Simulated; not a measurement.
Runs of the program on HfS3. The structure is monoclinic, space group P2_1/m (No. 11). Conventional cell: a = 5.134 Å, b = 3.599 Å, c = 9.169 Å, α = 90.00°, β = 97.56°, γ = 90.00°. Hf (site symmetry m) has 8 S at 2.58 to 2.72 Å as nearest neighbours. Around S (site symmetry m) lie 1 S at 2.07 Å. Around S (site symmetry m) lie 4 Hf at 2.58 to 2.72 Å. S (site symmetry m) is surrounded by 1 S at 2.07 Å. The cell is a database's computed one.

```csv
task,level,k mesh,cutoff (eV),smearing,level,run kind,N empty bands,ecut chi,band energy target,mesh quality,gap on the mesh (eV),pressure (GPa),V0 of scaled cells (Å³/atom),B0 (GPa),largest force (eV/Å)
band structure,PBE0,4 × 6 × 2,420,fixed,pbe0,scf,-,-,-,not flagged,2.68,-,-,-,0.04
equation of state,r2SCAN,5 × 7 × 3,500,fermi-dirac 0.05 eV,-,-,-,-,-,not flagged,-,-,21.17,101,-
band structure,LDA,6 × 8 × 4,420,fixed,lda,scf,-,-,-,not flagged,0.93,-4.0,-,-,0.29
equation of state,LDA,5 × 7 × 3,420,fermi-dirac 0.05 eV,-,-,-,-,-,not flagged,-,-,(b),(a),-
band structure,PBEsol,6 × 8 × 4,420,fixed,pbesol,scf,-,-,-,not flagged,1.00,-1.5,-,-,0.34
equation of state,PBEsol,5 × 7 × 3,420,fermi-dirac 0.05 eV,-,-,-,-,-,not flagged,-,-,20.67,101,-
single point,PBEsol,5 × 7 × 3,420,fermi-dirac 0.05 eV,-,-,-,-,-,not flagged,1.00,-1.5,-,-,0.34
band structure,r2SCAN,6 × 8 × 4,500,fixed,r2scan,scf,-,-,-,not flagged,1.46,0.9,-,-,0.17
band structure,PBEsol,5 × 7 × 3,420,fermi-dirac 0.05 eV,-,-,-,-,-,not flagged,1.00,-1.5,-,-,0.34
band structure,HSE06,4 × 6 × 2,420,fixed,hse06,scf,-,-,-,not flagged,1.98,-,-,-,0.04
```

Alike in all rows: potentials or basis built-in PAW; no spin polarisation; cell as given.

**Question.** Estimate the missing entries.

**Answer.** (a) 107; (b) 20.16.

Caveats: the PAW data sets come from PBE, with cores solved anew for the run's functional, which leaves a small shift of forces and pressure; spin-orbit coupling is left out, which moves the levels of the heavy elements (some runs); this functional lacks dispersion, which binds the layers, so the pressure and a relaxed spacing across them are unreliable (some runs); the cell was scaled at fixed shape and fractional positions, which overstates the stiffness of a crystal with free parameters, most of all of layers and chains (some runs); odd divisions of the mesh miss points on the zone boundary, where band edges often lie, so the gap on the mesh can be too wide (some runs).

A k mesh can miss the band edges, and the runs leave out spin-orbit coupling on Hf.

Not every run made on this cell is shown here.

Run times: 10 timed runs behind this (inputs of 8 atoms) took 7.5 to 87 s of wall time each (median 35 s), on 2 to 4 threads of AMD EPYC 7R13 (Zen 3) or Arm Neoverse V1, plus one NVIDIA H100 GPU for 2 of the runs. For example: PBEsol single point, 7.5 s on 4 threads; PBEsol band structure (2 runs), 17 to 24 s each on 2 to 4 threads; r2SCAN band structure, 32 s on 2 threads; LDA equation of state, 40 s on 4 threads; PBE0 band structure, 63 s on one NVIDIA H100 GPU, with 2 threads; r2SCAN equation of state, 87 s on 4 threads. This isn't a like-for-like benchmark. The hosts were shared, and the program was a development build.
